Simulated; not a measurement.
Single points with PBE, PAW, spin-restricted, at the geometries given.

Problem. Which of them gave these results: no gap, pressure -3.9 GPa, largest force 0.00 eV/Å, largest positive Bader charge +1.91 e?
A.
Mo (420 eV, 15×15×15 mesh on the cell that ran, as a rule the primitive one, fermi-dirac 0.1 eV)
Space group Im-3m (No. 229). a = 3.136 Å, b = 3.136 Å, c = 3.136 Å, α = 90.00°, β = 90.00°, γ = 90.00°
```json
{"atom": "Mo", "site": "2a", "symmetry": "m-3m", "x": "0.0000", "y": "0.0000", "z": "0.0000"}
```
B.
Be4B (420 eV, 8×8×4 mesh on the cell that ran, as a rule the primitive one, cold 0.0169 eV)
```cif
data_structure
_symmetry_space_group_name_H-M 'P4/nmm:1'
_symmetry_Int_Tables_number 129
_cell_length_a 3.4132
_cell_length_b 3.4132
_cell_length_c 7.1425
_cell_angle_alpha 90.000
_cell_angle_beta 90.000
_cell_angle_gamma 90.000
_cell_volume 83.21
loop_
_atom_site_label
_atom_site_type_symbol
_atom_site_symmetry_multiplicity
_atom_site_Wyckoff_symbol
_atom_site_fract_x
_atom_site_fract_y
_atom_site_fract_z
_atom_site_occupancy
Be1 Be 2 a 0.00000 0.00000 0.00000 1
Be2 Be 2 c 0.00000 0.50000 0.48100 1
B1 B 2 c 0.00000 0.50000 0.16900 1
Be3 Be 4 f 0.00000 0.00000 0.30400 1
```
C.
YPt5 (420 eV, 7×7×8 mesh on the cell that ran, as a rule the primitive one, cold 0.2966 eV)
```cif
data_structure
_symmetry_space_group_name_H-M 'P6/mmm'
_symmetry_Int_Tables_number 191
_cell_length_a 5.3899
_cell_length_b 5.3899
_cell_length_c 4.4909
_cell_angle_alpha 90.000
_cell_angle_beta 90.000
_cell_angle_gamma 120.000
_cell_volume 112.98
loop_
_atom_site_label
_atom_site_type_symbol
_atom_site_symmetry_multiplicity
_atom_site_Wyckoff_symbol
_atom_site_fract_x
_atom_site_fract_y
_atom_site_fract_z
_atom_site_occupancy
Y1 Y 1 a 0.00000 0.00000 0.00000 1
Pt1 Pt 3 g 0.50000 0.00000 0.50000 1
Pt2 Pt 2 c 0.33333 0.66667 0.00000 1
```

Solution. C. The others gave Mo: no gap, 6.6 GPa; Be4B: no gap, -7.4 GPa.

Origins: YPt5, a known structure type with other elements, at an estimated volume; Mo, a known structure type with other elements, at an estimated volume; Be4B, a database entry at a rescaled volume. Caveats for one or more cells: wide smearing.

Time and hardware: 3 timed runs behind this took 9 s to 2.4 min of wall time each, on one thread (processor not recorded). The program was a development build.
